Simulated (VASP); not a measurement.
A run of VASP 6.6.1 is set up as follows.

Contents of INCAR:

```
SYSTEM = KCdF3
ALGO     = Fast           ! electronic algorithm
EDIFF    = 1E-7           ! SCF threshold, eV
ENCUT    = 520            ! plane-wave cutoff, eV
GGA      = PS             ! functional
ISIF     = 2              ! what is computed and relaxed
ISMEAR   = 0              ! smearing method
LASPH    = .True.         ! aspherical terms in the spheres
LCHARG   = .False.        ! write CHGCAR
LREAL    = .False.        ! projectors in reciprocal space
LWAVE    = .False.        ! write WAVECAR
NBANDS   = 29             ! bands
NELM     = 80             ! most SCF steps
PREC     = Accurate       ! precision mode
SIGMA    = 0.05           ! smearing width, eV
```

KPOINTS

```
k-points
0
Gamma
  6 6 6
  0 0 0
```

The input POSCAR:

```
KCdF3
1.0
    4.3820890200      0.0000000000      0.0000000000
    0.0000000000      4.3820890200      0.0000000000
    0.0000000000      0.0000000000      4.3820890200
K Cd F
1 1 3
Direct
    0.0000000000      0.0000000000      0.0000000000
    0.5000000000      0.5000000000      0.5000000000
    0.0000000000      0.5000000000      0.5000000000
    0.5000000000      0.0000000000      0.5000000000
    0.5000000000      0.5000000000      0.0000000000
```

Potentials or basis: VASP PAW PBE potentials, release 64 (K_sv, Cd, F).

Launch:

```bash
$ cat potpaw_PBE.64/K_sv/POTCAR potpaw_PBE.64/Cd/POTCAR potpaw_PBE.64/F/POTCAR > POTCAR
$ mpirun -np 1 vasp_std > vasp.out
```

Question: What does it give for the band gap on the k mesh?

Answer: 2.93 eV, indirect (least direct gap 4.71 eV).

Question: Estimate the pressure.

Answer: 0.7 GPa.

Caveat: the PAW data sets were made with another functional, which shifts forces and pressure a little. A k mesh can miss the band edges.

Cost: the PBEsol single point behind this (5 atoms in its input) needed 51 s of wall time on one MPI rank of Intel Xeon Platinum 8488C (Sapphire Rapids). The host was shared, so the time is rough.
